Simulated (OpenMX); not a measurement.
TiH2 under changes of volume

One of the cells (7.396 Å³/atom); the others are scaled copies at fixed shape and fractional positions:

```
Ti H
1.0
    -1.60707    1.60707    2.14763
     1.60707   -1.60707    2.14763
     1.60707    1.60707   -2.14763
Ti H
1 2
Direct
  0.00000 0.00000 0.00000
  0.25000 0.75000 0.50000
  0.75000 0.25000 0.50000
```

| Item | Value |
| --- | --- |
| Program | OpenMX 3.8.5 |
| Functional | PBE |
| Potentials or basis | OpenMX 2013 PBE set, Ti7.0-s3p2d1, H6.0-s2p1, fixed grid of 28 × 28 × 25 points |
| k mesh | 13 × 13 × 13 |
| Occupations | fermi-dirac, width 0.05 eV |
| Spin | no spin polarisation |

| volume (Å³/atom) | energy over the lowest point (meV/atom) | largest force (eV/Å) |
| --- | --- | --- |
| 6.815 | 5.58 | 0.007 |
| 6.961 | 1.24 | 0.006 |
| 7.106 | 0.00 | 0.006 |
| 7.396 | 5.67 | 0.006 |
| 7.541 | 12.02 | 0.006 |
| 7.686 | ? | ? |

Question: What does the run at 7.686 Å³/atom give?

Answer: Energy over the lowest point 20.46 meV/atom; largest force 0.005 eV/Å.

Worked out: A Birch-Murnaghan fit of order 3 (a polynomial in V^(-2/3)) to the other rows has its minimum at 7.09 Å³/atom with B0 = V·E''(V) = 152 GPa and B' = 4.0 at fixed shape and positions, which overstates the stiffness. It gives 20.43 meV/atom at 7.686 Å³/atom, against the run's 20.46.

Energies are extrapolated to zero smearing.

Caveats: the transition metal has a single d function, too few for pressures, volumes and moments; the basis of atomic orbitals isn't converged, which shifts pressures, moduli and gaps.

Timing: 6 timed runs behind this (PBE single point; inputs of 3 atoms) took 62 to 68 s of wall time each (median 66 s), on one thread of Arm Neoverse V2. Launch command: `openmx TiH2.dat -nt 1 > TiH2.std`. The hosts were shared with other jobs.
